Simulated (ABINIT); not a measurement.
Wanted: the native input for an ABINIT 10.8.3 (patched build) run.

```
Task                                            : equation of state
Functional                                      : PBE
Potentials or basis                             : JTH PAW PBE v2.0
Cutoff                                          : 408 eV
k mesh                                          : 9 × 9 × 5
Occupations                                     : fermi-dirac, width 0.05 eV
Spin                                            : no spin polarisation
Fine-grid cutoff                                : 816.342 eV
Exchange and correlation inside the PAW spheres : full angular mesh (pawxcdev 0, this build's default; the released program takes 1)
```

The system is TiSe2.

```
Se Ti
1.0
     3.53600    0.00000    0.00000
    -1.76800    3.06227    0.00000
     0.00000    0.00000    6.00400
Se Ti
2 1
Cartesian
  1.7680 1.0208 4.4718
  0.0000 2.0415 1.5322
  0.0000 0.0000 0.0000
```

One way to write it, as run:

run.abi

```
ndtset 7
getwfk -1
scalecart1 3*0.9795861087
scalecart2 3*0.9864848297
scalecart3 3*0.9932883884
scalecart4 3*1.0000000000
scalecart5 3*1.0066227096
scalecart6 3*1.0131594038
scalecart7 3*1.0196128224

pp_dirpath "./"
pseudos "Se.GGA_PBE-JTH.xml, Ti.GGA_PBE-JTH.xml"

acell 3.536 3.536 6.004 Angstrom
rprim
     1.0000000000     0.0000000000     0.0000000000
    -0.5000000000     0.8660254038     0.0000000000
     0.0000000000     0.0000000000     1.0000000000
ntypat 2
znucl 34 22
natom 3
typat 1 1 2
xred
     0.6666666667     0.3333333333     0.7448000000
     0.3333333333     0.6666666667     0.2552000000
     0.0000000000     0.0000000000     0.0000000000

ecut 15.0
pawecutdg 30.0

kptopt 1
ngkpt 9 9 5
nshiftk 1
shiftk 0.0 0.0 0.0

ixc 11

nband 16
occopt 3
tsmear 0.05 eV

nstep 100
tolvrs 1.0e-9

iomode 3
prtwf 1
prtden 0
prteig 0
prtebands 0
enunit 1
```

Potentials or basis: JTH PAW PBE v2.0.

Launch:

```bash
$ abinit run.abi > log 2>&1
```

It gave:

The equilibrium volume is 22.08 Å³/atom and the bulk modulus at fixed shape and positions is 80 GPa. The pressure derivative of the bulk modulus is 4.2.

Caveat: pressures at fixed basis lie under the slope of the energies; the cell was scaled at fixed shape and fractional positions, which overstates the stiffness of a crystal with free parameters, most of all of layers and chains; this functional lacks dispersion, which binds the layers, so the pressure and a relaxed spacing across them are unreliable.

Run time: 3.1 min on 1 thread of Arm Neoverse V2, with other jobs on the host, peak memory 0.16 GiB.
